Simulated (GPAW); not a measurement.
A run of GPAW 26.7.0 is set up as follows.

File run.py:

```python
from ase import Atoms
from ase.filters import FrechetCellFilter
from ase.io import write
from ase.optimize import BFGS
from ase.units import GPa
from gpaw import GPAW, PW, setup_paths

setup_paths.insert(0, '.')

atoms = Atoms(['Ti'],
              cell=[[0.0, 2.03, 2.03],
                    [2.03, 0.0, 2.03],
                    [2.03, 2.03, 0.0]],
              scaled_positions=[[0.0, 0.0, 0.0]],
              pbc=True)

calc = GPAW(mode=PW(600),
            xc='PBEsol',
            kpts={'size': (11, 11, 11), 'gamma': True},
            occupations={'name': 'fermi-dirac', 'width': 0.05},
            nbands=14,
            convergence={'density': 1e-05, 'forces': 0.0001},
            maxiter=150,
            txt='gpaw.txt')
atoms.calc = calc
opt = BFGS(FrechetCellFilter(atoms, scalar_pressure=30 * GPa), trajectory='relax.traj', logfile='-')
done = opt.run(fmax=0.02, steps=60)
calc.write('gs.gpw')
write('result.traj', atoms)
print('Converged:', done)
print('Cell:', atoms.cell.cellpar().round(4))
print('Volume:', round(atoms.get_volume(), 4))
print(atoms.get_scaled_positions().round(5))
```

Potentials or basis: PAW data sets generated in the run's folder for this functional, pw.

Run with:

```console
$ gpaw-setup -f PBEsol Ti
$ OMP_NUM_THREADS=1 python run.py
```

(1) What does it give for the space group after relaxing (to 0.05 Å)?

(2) Estimate the relaxed cell.

(3) What does it give for the relaxed volume?

(4) What does it give for the band gap on the k mesh?

## Answers

(1) Fm-3m (No. 225).

(2) a = 2.691 Å, b = 2.691 Å, c = 2.691 Å, α = 60.00°, β = 60.00°, γ = 60.00°.

(3) 13.79 Å³/atom.

(4) none (metal or under the smearing width).

Caveat: the real-space grid changes only in steps as the cell moves; the volume moved by over 15 % at a fixed basis, so the end points are rough.

Run time: the PBEsol cell relaxation behind this took 25 s of wall time on one thread of Arm Neoverse V2. The host was shared with other jobs.
